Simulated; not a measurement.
The system is MnPt.

```
Pt Mn
1.0
     2.83000    0.00000    0.00000
     0.00000    2.83000    0.00000
     0.00000    0.00000    3.66000
Pt Mn
1 1
Direct
  0.50000 0.50000 0.50000
  0.00000 0.00000 0.00000
```

Base run:

- Program: an electronic-structure code
- Functional: PBEsol
- Potentials or basis: built-in PAW
- Cutoff: 420 eV (not typed: the program's choice for these potentials)
- k mesh: 9 × 9 × 7
- Occupations: fermi-dirac, width 0.05 eV
- Spin: collinear spin, ferromagnetic start
- Starting moments: [0.0, 4.0] μB

Its results: band gap on the k mesh none (metal or under the smearing width); pressure -4.1 GPa; net moment 4.13 μB per cell; site moments Pt +0.36; Mn +3.70 μB.

Task: The run is repeated on the same cell with these changes: functional from PBEsol to LDA. What comes out?

Result: Band gap on the k mesh none (metal or under the smearing width); pressure -11.4 GPa; net moment 4.01 μB per cell; site moments Pt +0.35; Mn +3.56 μB.

LDA binds more tightly than PBEsol, so the same cell stands under less pressure.

Caveats: spin-orbit coupling is left out, which moves the levels of the heavy elements; the PAW data sets come from PBE, with cores solved anew for the run's functional, which leaves a small shift of forces and pressure.

Wall time of the runs with 2 atoms in the input: LDA band structure, 10 s; PBEsol band structure, 12 s. They ran on one thread of Intel Xeon at 2.3 GHz. The times give a sense of scale, and aren't a controlled comparison. The hosts were shared, and the program was a development build.
